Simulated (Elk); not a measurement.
# MoS2: interstitial charge against volume per atom

All results are calculated (Elk 11.2.3 patched). All-electron APW+lo DFT of a crystal at fixed atoms; charges and moments inside the muffin-tin spheres and between them, moments signed along the start.

Cell of the first row (space group R3m, No. 160):
```
MoS2
1.0
      1.5492     0.8944     5.9983
     -1.5492     0.8944     5.9983
      0.0000    -1.7889     5.9983
Mo S
1 2
Direct
  0.00000 0.00000 0.00000
  0.74840 0.74840 0.74840
  0.58490 0.58490 0.58490
```

Settings of every row: method all-electron APW+lo; functional PBE; relativity scalar; k mesh 12x12x12; filling fermi-dirac; smearing width 0.0544 eV; radius times cutoff 8; density cutoff 16 1/bohr; wave l max 10; potential l max 7; inner l max 3; radial mesh scale 2; empty states per atom 8; radial step 4; loop limit 120; point nuclei yes; added local orbitals S d.

Atom:
```csv
element,start moment (sign of the seed field),sphere radius (Å)
Mo,0,1.1748
S,0,0.9949
S,0,0.9949
```

Limits: a layered crystal: even scaling strains the bonds within the layers, so this curve is stiffer than the crystal under pressure; run without spin polarisation, so a magnetic state may lie lower.

```csv
row,volume per atom (Å³),interstitial charge (electrons)
1,16.624,7.3309
2,16.977,7.4005
3,17.331,7.4657
4,17.508,7.4968
5,17.685,7.5270
6,17.861,7.5562
7,18.038,?
8,18.392,7.6388
9,18.746,7.6898
```

Question: what interstitial charge should row 7 give?

Worked fit of interstitial charge. Take t = volume per atom − 18, in Å³. The shown rows have t = -1.376, -1.023, -0.669, -0.492, -0.315, -0.139, 0.392, 0.746. Least squares give interstitial charge = 7.57884 + 0.159505 × t − 0.014865 × t² electrons; a straight line predicts inner rows, each left out in turn, worse (root mean square 0.0054 against 0.00032 electrons). The rows lie off it by -0.0003, 0.0004, 0.0002, 0.0000, -0.0001, -0.0002, -0.0003, 0.0002. The withheld row has t = 0.038, so the fit gives 7.57884 + 0.159505 × (0.038) − 0.014865 × (0.038)² = 7.5849 electrons.

The calculation gave 7.5846 electrons. The fit lies 0.0003 electrons (0.084 % of the column's range) above it; its largest miss of a shown row is 0.0004 electrons.

Run times: 9 timed runs behind this (inputs of 3 atoms) took 12 to 22 min of wall time each (median 15 min), on one thread of various Arm Neoverse and Intel Xeon processors. Launch command: `OMP_NUM_THREADS=1 elk`. The hosts were shared with other jobs.
